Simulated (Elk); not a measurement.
MgSe in Elk: the effect of functional

The system is MgSe.

```
CELL_PARAMETERS angstrom
0.00000 2.72550 2.72550
2.72550 0.00000 2.72550
2.72550 2.72550 0.00000
ATOMIC_POSITIONS crystal
Se 0.50000 0.50000 0.50000
Mg 0.00000 0.00000 0.00000
```

Alike in all runs:

* Program: Elk 11.2.3 (patched build)
* Task: band structure
* Potentials or basis: APW+lo
* rgkmax: 8
* k mesh: 8 × 8 × 8
* Occupations: fermi-dirac, width 0.05 eV
* Spin: no spin polarisation

**Question.** One run gave: gap on the mesh 2.89 eV. Which functional did it use?
A. TB-mBJ
B. PBEsol
C. LDA

**Answer.** A.

| functional | gap on the mesh (eV) |
| --- | --- |
| PBEsol | 1.78 |
| LDA | 1.66 |
| TB-mBJ | 2.89 |

Caveats: this is a model potential without an energy functional, so only levels have meaning (some runs).

A k mesh can miss the band edges.

Not every run made on this cell is shown here.

Wall-clock times with 2 atoms in the input: LDA band structure, 6.3 s; PBEsol band structure, 7.7 s; TB-mBJ band structure, 27 s. They ran on 4 threads of AMD EPYC 7R13 (Zen 3). Each time covers all that its run computed. The hosts were shared with other jobs, which can slow a run.
